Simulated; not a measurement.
Li3Pb: elastic constants from stress and strain

```
CELL_PARAMETERS angstrom
0.00000 3.34350 3.34350
3.34350 0.00000 3.34350
3.34350 3.34350 0.00000
ATOMIC_POSITIONS crystal
Li 0.50000 0.50000 0.50000
Li 0.25000 0.25000 0.25000
Li 0.75000 0.75000 0.75000
Pb 0.00000 0.00000 0.00000
```

Atom numbers follow the list: Li1, Li2, Li3, Pb4.

The cell is COD entry 1523128, as deposited and not checked against the literature; nothing was relaxed.

No spin–orbit coupling, which matters for the heavy atoms here.

Method: DFT, PBEsol, all-electron LAPW, scalar-relativistic.

The runs use a Γ-centred 11×11×11 k mesh, Fermi–Dirac smearing of 0.05 eV, basis error target 1 meV/atom, no spin polarisation.

The unstrained cell is at -0.79 GPa. Large strains and very small stresses are left out. Each strain is applied once, with fractional coordinates held (clamped ions), and σ below is the change of stress, positive in tension. One finite strain gives stress–strain coefficients at this pressure with an error of the order of the strain times third-order constants, a few per cent for each per cent of strain. In a metal the k mesh adds noise of tens of per cent to soft shears.

Task: Estimate the stiffness probed by this change, and the stress that it gives: equal xy, yz and zx engineering shear strains of -1 %.

Result: σxy = -0.34 GPa and γxy = 2εxy = -0.0100, so C44 (clamped ions) = σxy/γxy = 34 GPa.

Task: With equal xy, yz and zx engineering shear strains of +1 %, the run gives σxy = 0.32 GPa and γxy = 2εxy = 0.0100. Which stiffness follows?

Result: C44 (clamped ions) = σxy/γxy = 32 GPa.

Task: The two estimates of C44 (clamped ions) differ. Why, and which value is best?

Result: Finite strains add third-order terms, and in a metal the k mesh adds noise; two strains on one mesh can't tell these apart, so neither value is shown to be the better.

Run times: 3 timed runs behind this (inputs of 4 atoms) needed 12 to 46 s of wall time each, on one thread of Arm Neoverse V1 or Intel Xeon 6975P-C (Granite Rapids). Launch command: `dft run input.yaml --threads 1 --pin off --max-ram 4096MiB --backend cpu --events-out ev --progress --plain --runs-dir out`. The hosts were shared, so the times are rough. The program was a development build.
